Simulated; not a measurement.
Crystal: Te2Pd (Merenskyite).

```xyz
3
Lattice="4.0365 0.0000 0.0000 -2.0183 3.4957 0.0000 0.0000 0.0000 5.1262" Properties=species:S:1:pos:R:3 pbc="T T T"
Te    2.0183    1.1652    3.8446
Te    0.0000    2.3305    1.2815
Pd    0.0000    0.0000    0.0000
```

Base run:

* Program: an electronic-structure code
* Functional: PBEsol
* Potentials or basis: all-electron LAPW, scalar-relativistic
* Cutoff: 265 eV (chosen from the basis error)
* Basis error allowed: 0.002 eV/atom
* k mesh: 8 × 8 × 5
* Occupations: fermi-dirac, width 0.05 eV
* Spin: no spin polarisation

Its results: pressure 2.5 GPa; largest force 0.709 eV/Å.

Q: The run is repeated on the same cell with these changes: functional from PBEsol to LDA. What comes out?

A: Pressure 0.3 GPa; largest force 0.559 eV/Å.

LDA binds more tightly than PBEsol, so the same cell stands under less pressure.

Caveats: the cell's inner coordinates are idealised or old, which leaves forces on the atoms.

Wall times with 3 atoms in the input: LDA band structure, 17 s; PBEsol band structure, 19 s. They ran on 2 threads of AMD EPYC 7R13 (Zen 3). Each time covers all that its run computed. The hosts were shared, and the program was a development build.
